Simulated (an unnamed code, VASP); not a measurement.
This is a calculation of CuAu3 for the unnamed code.

Contents of input.yaml:

```yaml
crystal:
  lattice:
    - [3.98, 0.0, 0.0]
    - [0.0, 3.98, 0.0]
    - [0.0, 0.0, 3.98]
  atoms:
    - { symbol: Au, position: [0.52201, 0.499826, -0.003287] }
    - { symbol: Au, position: [0.491349, -0.006604, 0.49211] }
    - { symbol: Au, position: [0.004882, 0.496545, 0.483895] }
    - { symbol: Cu, position: [0.001037, 0.004599, 0.008342] }
hamiltonian:
  xc: pbe
  pseudopotentials: { kind: paw }
kpoints:
  mp_grid: { grid: [7, 7, 7] }
scf:
  occupations: { method: fermi_dirac, width: 0.05 }
output:
  forces: true
  stress: true
  eigenvalues: true
```

Potentials or basis: unnamed-code PAW.

The run is started by

```sh
$ dft run input.yaml --threads 2 --pin off --max-ram 5120MiB --backend cpu --events-out ev --progress --plain --runs-dir out
```

Set up the same calculation for VASP 6.6.1. Potentials there: VASP PAW PBE potentials, release 64 (Au, Cu).

As run (the cutoff follows the program's own potentials):

The input INCAR:

```
SYSTEM = CuAu3
PREC = Accurate
ENCUT = 520
EDIFF = 1E-7
ISMEAR = -1
SIGMA = 0.05
LREAL = .FALSE.
LASPH = .TRUE.
NELM = 60
ALGO = Normal
ISIF = 2
LWAVE = .FALSE.
LCHARG = .TRUE.
GGA = PE
LELF = .TRUE.
LVHAR = .TRUE.
NBANDS = 30
```

File KPOINTS:

```
regular mesh
0
G
  7 7 7
  0 0 0
```

The input POSCAR:

```
CuAu3
1.0
    3.9800000000      0.0000000000      0.0000000000
    0.0000000000      3.9800000000      0.0000000000
    0.0000000000      0.0000000000      3.9800000000
Au Cu
3 1
Direct
    0.5220100000      0.4998260000     -0.0032870000
    0.4913490000     -0.0066040000      0.4921100000
    0.0048820000      0.4965450000      0.4838950000
    0.0010370000      0.0045990000      0.0083420000
```

Potentials or basis: VASP PAW PBE potentials, release 64 (Au, Cu).

Run with:

```bash
$ cat potpaw_PBE.64/Au/POTCAR potpaw_PBE.64/Cu/POTCAR > POTCAR
$ mpirun -np 1 vasp_std > vasp.out
```

Both were run:

|  | VASP | unnamed code | unnamed code less VASP |
| --- | --- | --- | --- |
| gap on the k mesh at the Fermi level (eV) | none | none | - |
| pressure (GPa) | 8.2 | 8.4 | +0.22 |
| largest component of the traceless stress (GPa) | 0.46 | 0.46 | +0.004 |
| rms of the force components (eV/Å) | 0.298 | 0.300 | +0.0011 |

Atom by atom the forces differ by 0.002 eV/Å (rms over components). A gap of «none» marks a metal or a gap that the smearing closes. With one functional, cell and mesh, what is left measures potentials, basis and numerics. The two sets of potentials don't hold the same shells in valence.

The runs have no spin-orbit coupling, so splittings on Au are missing.

Time and hardware:

|  | unnamed code | VASP |
| --- | --- | --- |
| wall time | 17 s | not given |
| run on | 2 threads | 1 core |
| processor | Arm Neoverse V2 | Intel Xeon Platinum 8488C (Sapphire Rapids) |
| launch command | `dft run input.yaml --threads 2 --pin off --max-ram 5120MiB --backend cpu --events-out ev --progress --plain --runs-dir out` | `mpirun -np 1 vasp_std > vasp.out` |

Each time is that of a single run on a host shared with other jobs, which can slow it. A time includes anything else that the run computed. The unnamed code was a development build.
